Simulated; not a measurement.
## BaH4O3: Ba-135 nuclear quadrupole resonance

Cell: a computed structure from the Materials Project (it need not be an observed phase).

Space group P2_1/m (No. 11); a = 6.2650, b = 4.1905, c = 7.0925 Å, β = 114.06°.

| site | Wyckoff | site symmetry | x | y | z |
| --- | --- | --- | --- | --- | --- |
| Ba | 2e | m | 0.3640 | 0.2500 | 0.7114 |
| H3 | 2e | m | 0.1195 | 0.7500 | 0.8835 |
| H5 | 2e | m | 0.7512 | 0.7500 | 0.8696 |
| H7 | 4f | 1 | 0.1727 | 0.5590 | 0.3204 |
| O11 | 2e | m | 0.1176 | 0.7500 | 0.3753 |
| O13 | 2e | m | 0.2852 | 0.7500 | 0.9166 |
| O15 | 2e | m | 0.7021 | 0.7500 | 0.7211 |

One atom of each set is listed.

The numbers come from a DFT calculation (r2SCAN, plane waves and PAW, scalar-relativistic, 500 eV cutoff, Γ-centred 4×6×4 k-points, Fermi–Dirac smearing 0.02 eV).

Ba-135: I = 3/2, Q = 153.0 mb (year-2017 value). Static lattice, zero field.

Q: Predict the zero-field Ba-135 lines of each site.

A: For I = 3/2 there is one line, ν = (|C_Q|/2)(1 + η²/3)^½.

```json
{"site": "Ba", "atoms": "2", "V_zz (10²¹ V/m²)": "3.64", "C_Q (MHz)": "13.5", "η": "0.32", "line frequencies (MHz)": "6.84"}
```

Q: And for ¹³⁷Ba (I = 3/2, Q = 236.0 mb) on Ba?

A: C_Q scales with Q to 20.8 MHz, with lines at 10.6 MHz.

Without spin–orbit coupling (the program notes it for Ba) the gradients can shift by some per cent, and by up to a factor of two, as the program warns.

The run took 77 s of wall time (77 s of CPU time) and 0.97 GiB at its peak, on 1 thread of Intel Xeon Platinum 8375C CPU @ 2.90GHz (Ice Lake) (x86_64; 16 cores open to the job, memory cap 2.5 GiB, no GPU), a shared host with a load of 1.0 a core.
